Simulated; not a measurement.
# SnP: the cost of one run

Program: an electronic-structure code. Level of theory: DFT PBE, scalar-relativistic, plane waves, PAW. These are calculated values, not measurements.

6 further runs of the same task are left out: 6 set aside as unsound or not needed.

## Step 1: The starting structure

It takes space group Fd-3m (No. 227, cubic). Conventional cell: a = 5.470 Å, b = 5.470 Å, c = 5.470 Å, α = 90.00°, β = 90.00°, γ = 90.00°. Around Si (site symmetry -43m) lie 4 Si at 2.37 Å.

Structure file:

```
Si
1.0
     0.00000    2.73488    2.73488
     2.73488    0.00000    2.73488
     2.73488    2.73488    0.00000
Si
2
Direct
  0.50000 0.50000 0.50000
  0.75000 0.75000 0.75000
```

This cell was relaxed beforehand with the same method: volume 20.46 Å³/atom, gap on the mesh 0.62 eV.

## Step 2: The film's bulk: SnP

Relaxed beforehand at this level: -3389.9685 eV/atom, gap on the mesh none (metal).

```cif
data_structure
_symmetry_space_group_name_H-M 'I4mm'
_symmetry_Int_Tables_number 107
_cell_length_a 3.8658
_cell_length_b 3.8658
_cell_length_c 6.1044
_cell_angle_alpha 90.000
_cell_angle_beta 90.000
_cell_angle_gamma 90.000
_cell_volume 91.23
loop_
_atom_site_label
_atom_site_type_symbol
_atom_site_symmetry_multiplicity
_atom_site_Wyckoff_symbol
_atom_site_fract_x
_atom_site_fract_y
_atom_site_fract_z
_atom_site_occupancy
Sn1 Sn 2 a 0.50000 0.50000 0.49817 1
P1 P 2 a 0.00000 0.00000 0.42983 1
```


## Step 3: SnP strained to the base's plane

The (001) plane of SnP is fitted to the (100) plane of Si, a strain of 0.0 % along x and 0.0 % along y; the third vector and the atoms relax.

Input file input.yaml:

```yaml
crystal:
  lattice:
    - [3.8677060762, 0.0, 0.0]
    - [0.0, 3.8677060762, 0.0]
    - [-1.9338530381, 1.9338530381, 3.050399518]
  atoms:
    - { symbol: Sn, position: [-0.0018337809, 0.0018337809, -0.0036675617] }
    - { symbol: P, position: [0.4298337809, 0.5701662191, 0.8596675617] }
basis:
  ecutwfc: 420
kpoints:
  mp_grid: { grid: [9, 9, 11] }
hamiltonian:
  xc: pbe
scf:
  occupations: { method: gaussian, width: 0.1 }
output:
  forces: true
  stress: true
  eigenvalues: true
relax:
  adjacent_minimum: "off"
  f_tol: 0.01
  max_steps: 50
  cell: { fix: [a, b, gamma], stress_tol: 0.1 }
```

Command:

```sh
$ dft run input.yaml --threads 2 --pin off --max-ram 5120MiB --backend cpu --events-out ev --progress --plain --runs-dir out
```

**Question.** How long does this run take on 2 threads of AMD EPYC 9R45 (Zen 5), shared host, and how much memory does it need?

About 5 s, with a peak of 0.57 GiB.
